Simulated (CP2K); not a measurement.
Crystal: Al2O3.

```
CELL_PARAMETERS angstrom
6.02149 0.00000 0.00000
5.27333 2.90695 0.00000
5.27333 1.35720 2.57068
ATOMIC_POSITIONS crystal
Al 0.30674 0.30674 0.30674
Al 0.80706 0.80706 0.80706
O 0.19349 0.19349 0.19349
O 0.41788 0.41788 0.41788
O 0.97183 0.97183 0.97183
```

Measurements of this composition are mostly on another form, of space group No. 167.

Base run:

```yaml
Program: CP2K 2026.2
Functional: PBE
Potentials_or_basis: GTH_POTENTIALS Al GTH-PBE-q3, O GTH-PBE-q6; DZVP-MOLOPT-SR-GTH basis
Density_cutoff: 8163 eV
k_mesh: 10 × 10 × 10
Occupations: fermi-dirac, width 0.05 eV
Spin: no spin polarisation
```

Its results: band gap on the k mesh 4.33 eV, direct; pressure 7.0 GPa; largest force 0.063 eV/Å.

Question: The run is repeated on the same cell with these changes: potentials or basis from GTH_POTENTIALS Al GTH-PBE-q3, O GTH-PBE-q6; DZVP-MOLOPT-SR-GTH basis to GTH_POTENTIALS Al GTH-PADE-q3, O GTH-PADE-q6; DZVP-MOLOPT-SR-GTH basis; potentials from Al GTH-PBE-q3 of GTH_POTENTIALS, O GTH-PBE-q6 of GTH_POTENTIALS to Al GTH-PADE-q3 of GTH_POTENTIALS, O GTH-PADE-q6 of GTH_POTENTIALS. What comes out?

Answer: Band gap on the k mesh 4.42 eV, direct; pressure -1.7 GPa; largest force 0.049 eV/Å.

Caveats: the basis of atomic orbitals isn't converged, which shifts pressures, moduli and gaps; the potentials were made for another functional, which shifts forces and pressure (some runs).

A k mesh can miss the band edges.

Two timed runs behind this (PBE single point; inputs of 5 atoms) took 2.1 min of wall time each, on one thread of Arm Neoverse V2. Launch command: `OMP_NUM_THREADS=1 cp2k.psmp -i al2o3_scf.inp -o al2o3_scf.out`. The hosts were shared, so the times are rough.
